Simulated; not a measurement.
## MnB$_{2}$: how the free axis answers a strain

MnB$_{2}$, P6/mmm, a = 2.970 Å, c = 2.878 Å. The structure is a COD entry; whether it is the stable form wasn't checked. The program: PBEsol, PAW, 420 eV, Γ-centred 18×18×14 mesh on 3 atoms, Gaussian smearing 0.10 eV; collinear spin, largest moment 1.6 μB. Series: biaxial strain in the a-b plane, c and atoms relaxed; x is the strain in per cent. y is the change of c in per cent of 2.878 Å.

| x (%) | y (%) |
| --- | --- |
| -3.0 | ? |
| -2.0 | 1.30 |
| -1.0 | 0.64 |
| 0.0 | 0.00 |
| 1.0 | -0.64 |
| 2.0 | -1.29 |
| 3.0 | -1.96 |

Fit y = c1 x + c2 x² to the other rows, say what c1 measures, and predict the missing y.

Least squares on the rows shown. y = −0.6483 x − 0.0008379 x². With no stress along c, c1 = −2C13/C33 = -0.648. At x = -3.0 the fit asked for gives 1.94 %. The run gave 1.97 %, so the fit is 0.03 % too low, a small miss on the scale of the series.

Only parallel moments were tried here.

Wall times with 3 atoms in the input, where recorded: PBEsol single point, 11 s; PBEsol cell relaxation (6 runs), 32 to 40 s each. They ran on one thread (processor not recorded). The times give a sense of scale, and aren't a controlled comparison. The program was a development build.
